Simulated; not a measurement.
Input and command of a calculation (plane waves; scalar-relativistic PAW potentials unless the input names others):

```yaml
crystal:
  lattice:
    - [0.0, 2.8986121272, 2.8986121272]
    - [2.8986121272, 0.0, 2.8986121272]
    - [2.8986121272, 2.8986121272, 0.0]
  atoms:
    - { symbol: In, position: [0.75, 0.75, 0.75] }
    - { symbol: As, position: [0.0, 0.0, 0.0] }
basis:
  ecutwfc: 420
kpoints:
  mp_grid: { grid: [12, 12, 12] }
hamiltonian:
  xc: pbe
scf:
  occupations: { method: gaussian, width: 0.1 }
  mixing: { algorithm: broyden, beta: 0.95, ndim: 1, preconditioner: none }
  max_iter: 75
output:
  forces: true
  eigenvalues: true
  stress: true
```

```bash
dft run input.yaml --threads 1 --pin off --max-ram 2560MiB --backend cpu --events-out ev --progress --plain --runs-dir out
```

Abridged log:
```
Basis set: ecut = 420 eV, 941 PW (Γ), exchange–correlation on 60×60×60 points (8 copies of the dense FFT grid, shifted against one another)
Bands: 18, of which v1, the nominal top of the filled ones, is band 14 counted from 1 (13 counted from 0)
Symmetry: 24 space group operations
k-points: 72 of 1728 (time reversal used)
SCF iter   1: F=—  HF=-10454.063346 eV  |F-HF|=—  |Δ(HF+E_count)|=         —  Δρ=1.87e-3  dr2=3.31e-3  ethr=1.77e-3  ⟨swp⟩=5.5  Hψ=6553  notcnv=0
SCF iter   2: F=—  HF=-10454.062949 eV  |F-HF|=—  |Δ(HF+E_count)|=   3.97e-4  Δρ=1.99e-3  dr2=3.36e-3  ethr=1.18e-5  ⟨swp⟩=2.0  Hψ=2785  notcnv=0  κ⁻¹=1.0e0(r=1)
SCF iter   3: F=—  HF=-10454.061618 eV  |F-HF|=—  |Δ(HF+E_count)|=   1.33e-3  Δρ=2.94e-4  dr2=4.79e-5  ethr=1.18e-5  ⟨swp⟩=2.3  Hψ=2053  notcnv=0  κ⁻¹=1.0e0(r=1)
SCF iter   4: F=—  HF=-10454.061592 eV  |F-HF|=—  |Δ(HF+E_count)|=   2.64e-5  Δρ=1.35e-4  dr2=8.16e-6  ethr=1.71e-7  ⟨swp⟩=2.0  Hψ=2305  notcnv=0  κ⁻¹=1.0e0(r=1)
SCF iter   5: F=—  HF=-10454.061579 eV  |F-HF|=—  |Δ(HF+E_count)|=   1.28e-5  Δρ=1.92e-5  dr2=1.84e-7  ethr=2.92e-8  ⟨swp⟩=2.0  Hψ=2304  notcnv=0  κ⁻¹=1.0e0(r=1)
SCF iter   6: F=—  HF=-10454.061579 eV  |F-HF|=—  |Δ(HF+E_count)|=   4.07e-7  Δρ=1.37e-5  dr2=1.16e-7  ethr=3.57e-10  ⟨swp⟩=6.6  Hψ=6278  notcnv=0  κ⁻¹=1.0e0(r=1)
SCF iter   7: F=-10454.061579 eV  HF=-10454.061579 eV  |F-HF|=3.59e-8  |Δ(HF+E_count)|=   1.62e-7  Δρ=5.41e-6  dr2=1.41e-8  ethr=3.57e-10  ⟨swp⟩=4.2  Hψ=4531  notcnv=0
SCF 1 converged in 7 iterations: F = -10454.061579 eV  dr2 = 1.41e-8
SCF converged after 7 iterations
Stability not checked: this state was not tested for a lower state beside it, because the mixer in use, unlike msr1, does not test its closes by its own steps (another_mixer; see scf.mixing.algorithm and scf.lower_state_search)
Free energy (F): -10454.061579 eV
Harris-Foulkes:  -10454.061579 eV  (|F-HF|=3.59e-8)
Internal energy: -10454.061578 eV  (E = F + TS)
E sigma→0 (E₀):  -10454.061578 eV
Entropy (-TS):   -0.000001 eV ( 0.000 meV/atom)
Fermi energy:    9.910742 eV
--- Forces (eV/Å), atoms counted from 1 ---
  atom   1  In     0.00000000     0.00000000     0.00000000
  atom   2  As     0.00000000     0.00000000     0.00000000
--- Stress (GPa, compression-positive) ---
       14.993120       0.000000       0.000000
        0.000000      14.993120       0.000000
        0.000000       0.000000      14.993120
  P = ⅓ Tr σ = 14.9931 GPa (149.931 kbar)
```

One setting here is unusual or wrong in general: mixing far too strong (scf.mixing: not typed → {"algorithm": "broyden", "beta": 0.95, "ndim": 1, "preconditioner": "none"}). For this cell it did little harm to the result: the run converged in 7 SCF iterations with an energy at zero smearing within 0.01 meV/atom of the reference's, pressure 14.99 GPa, largest force 0.000 eV/Å, gap on the mesh 0.45 eV. A reference run on usual settings, whose relaxation ended at this geometry, converged, and the end of its own relaxation has pressure 14.99 GPa, largest force 0.000 eV/Å, gap on the mesh 0.45 eV (its cell was held, or driven to that pressure on purpose).

Time: 3.8 s on 1 thread of AMD EPYC 7R13 Processor (Zen 3), on a shared host, peak memory 0.4 GiB.